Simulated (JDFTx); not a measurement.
# HgS (Fm-3m) in JDFTx: reference runs

Aim: a first look at HgS with PBEsol, on the cell as given, and energy against volume gives the equilibrium volume and stiffness.

All numbers are computed with JDFTx 1.7.0 (patched build); they aren't measurements. Logs are shortened: lines on timing, memory, paths and dates and some standing lists are left out, and cuts for length are marked. The log counts tension as positive stress, the text compression.

### 1 The crystal as given

The structure is cubic, space group Fm-3m (No. 225). The conventional cell has a = 5.582 Å, b = 5.582 Å, c = 5.582 Å, α = 90.00°, β = 90.00°, γ = 90.00°. Hg (site symmetry m-3m) has 6 S at 2.79 Å as nearest neighbours. S (site symmetry m-3m) has 6 Hg at 2.79 Å as nearest neighbours.

Measurements of this composition are mostly on another form, of space group No. 152.

### 2 Single point, PBEsol

HgS.in reads:

```
lattice \
    0.0000000000     5.2737815282     5.2737815282 \
    5.2737815282     0.0000000000     5.2737815282 \
    5.2737815282     5.2737815282     0.0000000000
coords-type Lattice
ion Hg     0.0000000000     0.0000000000     0.0000000000 1
ion S      0.5000000000     0.5000000000     0.5000000000 1

ion-species pseudo/Hg.upf
ion-species pseudo/S.upf
elec-cutoff 33 264
elec-ex-corr gga-PBEsol
kpoint-folding 8 8 8
elec-smearing Fermi 0.0018374661
elec-n-bands 19
electronic-SCF nIterations 100 energyDiffThreshold 1e-09
electronic-minimize nIterations 30 energyDiffThreshold 1e-7
converge-empty-states yes
forces-output-coords Cartesian

dump-name run.$VAR
dump End Ecomponents EigStats BandEigs Kpoints Forces Stress
```

Potentials or basis: PseudoDojo-SR-PBEsol-0.4.1-standard with smoothed tails.

Launch:

```
$ jdftx -c 1 -i HgS.in -o HgS.out
```

Standard output:

```text
*************** JDFTx 1.7.0 (patched build) ***************

Input parsed successfully to the following command list (including defaults):
[... the input with its defaults ...]

---------- Setting up symmetries ----------

Found 48 point-group symmetries of the bravais lattice
Found 48 space-group symmetries with basis
Applied RMS atom displacement 0 bohrs to make symmetries exact.

---------- Initializing the Grid ----------
R =
[            0      5.27378      5.27378  ]
[      5.27378            0      5.27378  ]
[      5.27378      5.27378            0  ]
unit cell volume = 293.357
G =
[    -0.5957     0.5957     0.5957  ]
[     0.5957    -0.5957     0.5957  ]
[     0.5957     0.5957    -0.5957  ]
Minimum fftbox size, Smin = [  56  56  56  ]
Chosen fftbox size, S = [  56  56  56  ]

---------- Initializing tighter grid for wavefunction operations ----------
R =
[            0      5.27378      5.27378  ]
[      5.27378            0      5.27378  ]
[      5.27378      5.27378            0  ]
unit cell volume = 293.357
G =
[    -0.5957     0.5957     0.5957  ]
[     0.5957    -0.5957     0.5957  ]
[     0.5957     0.5957    -0.5957  ]
Minimum fftbox size, Smin = [  40  40  40  ]
Chosen fftbox size, S = [  40  40  40  ]

---------- Exchange Correlation functional ----------
Initalized PBEsol GGA exchange.
Initalized PBEsol GGA correlation.

---------- Setting up pseudopotentials ----------
Width of ionic core gaussian charges (only for fluid interactions / plotting) set to 0

Reading pseudopotential file 'pseudo/Hg.upf':
  'Hg' pseudopotential, 'PBESOL' functional
  Generated using ONCVPSP code by D. R. Hamann
  20 valence electrons, 4 orbitals, 7 projectors, 1001 radial grid points, with lMax = 3
    5S    l: 0   occupation:  2.0   eigenvalue: -4.345523
    5P    l: 1   occupation:  6.0   eigenvalue: -2.445050
    5D    l: 2   occupation: 10.0   eigenvalue: -0.363070
    6S    l: 0   occupation:  2.0   eigenvalue: -0.252345
  Core radius for overlap checks: 1.57 bohrs.

Reading pseudopotential file 'pseudo/S.upf':
  'S' pseudopotential, 'PBESOL' functional
  Generated using ONCVPSP code by D. R. Hamann
  6 valence electrons, 2 orbitals, 6 projectors, 1001 radial grid points, with lMax = 2
    3S    l: 0   occupation:  2.0   eigenvalue: -0.631879
    3P    l: 1   occupation:  4.0   eigenvalue: -0.256451
  Core radius for overlap checks: 1.58 bohrs.

Initialized 2 species with 2 total atoms.

Folded 1 k-points by 8x8x8 to 512 k-points.

---------- Setting up k-points, bands, fillings ----------
Reduced to 29 k-points under symmetry.
Computing the number of bands and number of electrons
Calculating initial fillings.
nElectrons:  26.000000   nBands: 19   nStates: 29

----- Setting up reduced wavefunction bases (one per k-point) -----
average nbasis = 2655.572 , ideal nbasis = 2656.203

---------- Setting up ewald sum ----------
Optimum gaussian width for ewald sums = 2.395260 bohr.
Real space sum over 1331 unit cells with max indices [  5  5  5  ]
Reciprocal space sum over 2197 terms with max indices [  6  6  6  ]

---------- Allocating electronic variables ----------
Initializing wave functions:  linear combination of atomic orbitals
Note: number of bands (19) exceeds available atomic orbitals (14)
Hg pseudo-atom occupations:   s ( 2 2 )  p ( 6 )  d ( 10 )
S pseudo-atom occupations:   s ( 2 )  p ( 4 )
	FillingsUpdate:  mu: +0.439731970  nElectrons: 26.000000
LCAOMinimize: Iter:   0  F: -166.3164534503663958  |grad|_K:  3.682e-03  alpha:  1.000e+00
	FillingsUpdate:  mu: +0.392396650  nElectrons: 26.000000
LCAOMinimize: Iter:   1  F: -166.3535325663444269  |grad|_K:  2.385e-04  alpha:  4.951e-01  linmin:  2.174e-01  cgtest: -1.000e+00
LCAOMinimize: 	Bad step direction: g.d > 0.
[... 7 lines of inner loops ...]
LCAOMinimize: Iter:   4  F: -166.3536830126910786  |grad|_K:  1.744e-06  alpha:  8.973e-01  linmin:  3.527e-04  cgtest:  4.671e-02
	FillingsUpdate:  mu: +0.394751231  nElectrons: 26.000000
LCAOMinimize: Iter:   5  F: -166.3536830243620273  |grad|_K:  4.066e-07  alpha:  7.333e-01  linmin: -5.093e-05  cgtest:  6.380e-04
LCAOMinimize: Converged (|Delta F|<1.000000e-06 for 2 iters).

-------- Electronic minimization -----------
Will mix electronic density at each iteration.
	FillingsUpdate:  mu: +0.394751231  nElectrons: 26.000000
	FillingsUpdate:  mu: +0.390602570  nElectrons: 26.000000
SCF: Cycle:  0   F: -166.404564823365405   dF: -5.088e-02   |Residual|: 7.507e-02   |deigs|: 1.106e-01
	FillingsUpdate:  mu: +0.376797376  nElectrons: 26.000000
SCF: Cycle:  1   F: -166.415789982480021   dF: -1.123e-02   |Residual|: 1.921e-02   |deigs|: 1.282e-02
	FillingsUpdate:  mu: +0.373066186  nElectrons: 26.000000
SCF: Cycle:  2   F: -166.416205911288358   dF: -4.159e-04   |Residual|: 5.698e-03   |deigs|: 2.518e-03
	FillingsUpdate:  mu: +0.372792320  nElectrons: 26.000000
SCF: Cycle:  3   F: -166.416219631813249   dF: -1.372e-05   |Residual|: 2.161e-03   |deigs|: 1.139e-03
	FillingsUpdate:  mu: +0.372944311  nElectrons: 26.000000
SCF: Cycle:  4   F: -166.416221331119317   dF: -1.699e-06   |Residual|: 4.038e-04   |deigs|: 4.568e-04
	FillingsUpdate:  mu: +0.372942580  nElectrons: 26.000000
SCF: Cycle:  5   F: -166.416221846581152   dF: -5.155e-07   |Residual|: 1.003e-04   |deigs|: 2.159e-04
	FillingsUpdate:  mu: +0.372966158  nElectrons: 26.000000
SCF: Cycle:  6   F: -166.416221994918658   dF: -1.483e-07   |Residual|: 7.788e-05   |deigs|: 1.406e-04
	FillingsUpdate:  mu: +0.372963876  nElectrons: 26.000000
SCF: Cycle:  7   F: -166.416222052811605   dF: -5.789e-08   |Residual|: 3.479e-05   |deigs|: 1.959e-04
	FillingsUpdate:  mu: +0.372970347  nElectrons: 26.000000
SCF: Cycle:  8   F: -166.416222069609489   dF: -1.680e-08   |Residual|: 2.324e-05   |deigs|: 1.281e-04
	FillingsUpdate:  mu: +0.372967957  nElectrons: 26.000000
SCF: Cycle:  9   F: -166.416222076913414   dF: -7.304e-09   |Residual|: 2.866e-06   |deigs|: 1.837e-04
	FillingsUpdate:  mu: +0.372967912  nElectrons: 26.000000
SCF: Cycle: 10   F: -166.416222078684854   dF: -1.771e-09   |Residual|: 3.591e-06   |deigs|: 1.696e-04
	FillingsUpdate:  mu: +0.372968375  nElectrons: 26.000000
SCF: Cycle: 11   F: -166.416222079563852   dF: -8.790e-10   |Residual|: 3.054e-06   |deigs|: 1.714e-04
	FillingsUpdate:  mu: +0.372968771  nElectrons: 26.000000
SCF: Cycle: 12   F: -166.416222079791368   dF: -2.275e-10   |Residual|: 6.497e-07   |deigs|: 1.119e-04
SCF: Converged (|Delta E|<1.000000e-09 for 2 iters).

Setting wave functions to eigenvectors of Hamiltonian
Converging empty states (this may take a while):
EmptyStates: None of the convergence criteria satisfied.
|deigs|: 1.038e-03

# Stress tensor in Cartesian coordinates [Eh/a0^3]:
[  0.000170291            0            0  ]
[            0  0.000170291            0  ]
[            0            0  0.000170291  ]

# Ionic positions in lattice coordinates:
ion Hg   0.000000000000000   0.000000000000000   0.000000000000000 1
ion S   0.500000000000000   0.500000000000000   0.500000000000000 1

# Forces in Cartesian coordinates:
force Hg  -0.000000000000000   0.000000000000000   0.000000000000000 1
force S   0.000000000000000  -0.000000000000000  -0.000000000000000 1

# Energy components:
   Eewald =     -107.1591487336668536
       EH =       46.8394695959345029
     Eloc =     -145.6265619956137130
      Enl =        7.4839907195977480
      Exc =      -30.5472328252879350
 Exc_core =       11.1563098538890806
       KE =       51.4372781837450006
-------------------------------------
     Etot =     -166.4158952014021509
       TS =        0.0003268783892202
-------------------------------------
        F =     -166.4162220797913676

IonicMinimize: Iter:   0  F: -166.416222079791368  |grad|_K:       -nan
IonicMinimize: None of the convergence criteria satisfied after 0 iterations.

#--- Lowdin population analysis ---
# oxidation-state Hg +1.001
# oxidation-state S -0.820

Dumping 'run.eigStats' ...
	eMin: -3.829939 at state 0 ( [ +0.000000 +0.000000 +0.000000 ] spin 0 )
	HOMO: +0.371361 at state 10 ( [ +0.000000 +0.125000 -0.250000 ] spin 0 )
	mu  : +0.372969
	LUMO: +0.373941 at state 9 ( [ +0.000000 +0.125000 -0.375000 ] spin 0 )
	eMax: +0.878179 at state 17 ( [ +0.000000 +0.375000 +0.375000 ] spin 0 )
	HOMO-LUMO gap: +0.002579
	Optical gap  : +0.040501 at state 9 ( [ +0.000000 +0.125000 -0.375000 ] spin 0 )
WARNING: the last solve of the electrons (or of bands or displaced states from it) ended unconverged.
Done!
```

It took 79 s on 1 thread of AMD EPYC 7R43 (Zen 3), shared host; peak memory 0.12 GiB.

What came out:

| Quantity | Value |
| --- | --- |
| Free energy | -4528.4161 eV |
| Pressure | -5.0 GPa |
| Band gap on the k mesh | none (metal or under the smearing width) |
| Loewdin charges | Hg +1.00; S -0.82 e |

Caveat: the atomic charges don't sum to the cell's charge; the empty levels aren't tightly converged.

### 3 Equation of state, PBEsol, 20.43 Å³/atom (volume scaled by 0.94)

HgS.in, as its differences from that of step 2:

```diff
@@ -1,5 +1,5 @@
 lattice \
-    0.0000000000     5.2737815282     5.2737815282 \
-    5.2737815282     0.0000000000     5.2737815282 \
-    5.2737815282     5.2737815282     0.0000000000
+    0.0000000000     5.1661231254     5.1661231254 \
+    5.1661231254     0.0000000000     5.1661231254 \
+    5.1661231254     5.1661231254     0.0000000000
 coords-type Lattice
@@ -17,3 +17,2 @@
 electronic-minimize nIterations 30 energyDiffThreshold 1e-7
-converge-empty-states yes
 forces-output-coords Cartesian
```

Potentials or basis: PseudoDojo-SR-PBEsol-0.4.1-standard with smoothed tails.

Launch:

```
$ jdftx -c 1 -i HgS.in -o HgS.out
```

Wall time 70 s (1 thread of AMD EPYC 7R43 (Zen 3), shared host); peak memory 0.11 GiB.

It converged, with:

| Property | Result |
| --- | --- |
| Free energy | -4528.4660 eV |
| Pressure | -0.9 GPa |
| Band gap on the k mesh | none (metal or under the smearing width) |
| Loewdin charges | Hg +1.03; S -0.84 e |

### 4 Equation of state, PBEsol, 20.87 Å³/atom (volume scaled by 0.96)

HgS.in, as its differences from that of step 3:

```diff
@@ -1,5 +1,5 @@
 lattice \
-    0.0000000000     5.1661231254     5.1661231254 \
-    5.1661231254     0.0000000000     5.1661231254 \
-    5.1661231254     5.1661231254     0.0000000000
+    0.0000000000     5.2025054728     5.2025054728 \
+    5.2025054728     0.0000000000     5.2025054728 \
+    5.2025054728     5.2025054728     0.0000000000
 coords-type Lattice
@@ -20,2 +20,2 @@
 dump-name run.$VAR
-dump End Ecomponents EigStats BandEigs Kpoints Forces Stress
+dump End Ecomponents EigStats BandEigs Kpoints Forces Stress ElecDensity Dtot KEdensity
```

Launch:

```
$ jdftx -c 1 -i HgS.in -o HgS.out
```

It took 73 s on 1 thread of AMD EPYC 7R43 (Zen 3), shared host; peak memory 0.11 GiB.

Results (log left out):

```
Free energy            : -4528.4570 eV
Pressure               : -2.4 GPa
Band gap on the k mesh : none (metal or under the smearing width)
Loewdin charges        : Hg +1.02; S -0.83 e
```

### 5 Equation of state, PBEsol, 21.30 Å³/atom (volume scaled by 0.98)

HgS.in, as its differences from that of step 4:

```diff
@@ -1,5 +1,5 @@
 lattice \
-    0.0000000000     5.2025054728     5.2025054728 \
-    5.2025054728     0.0000000000     5.2025054728 \
-    5.2025054728     5.2025054728     0.0000000000
+    0.0000000000     5.2383859548     5.2383859548 \
+    5.2383859548     0.0000000000     5.2383859548 \
+    5.2383859548     5.2383859548     0.0000000000
 coords-type Lattice
```

Launch:

```
$ jdftx -c 1 -i HgS.in -o HgS.out
```

Run time: 70 s. Hardware: 1 thread of AMD EPYC 7R43 (Zen 3), shared host; peak memory 0.11 GiB.

The run converged. Its results:

- Free energy: -4528.4400 eV
- Pressure: -3.8 GPa
- Band gap on the k mesh: none (metal or under the smearing width)
- Loewdin charges: Hg +1.01; S -0.82 e

(Part 1 of 2 ends here.)
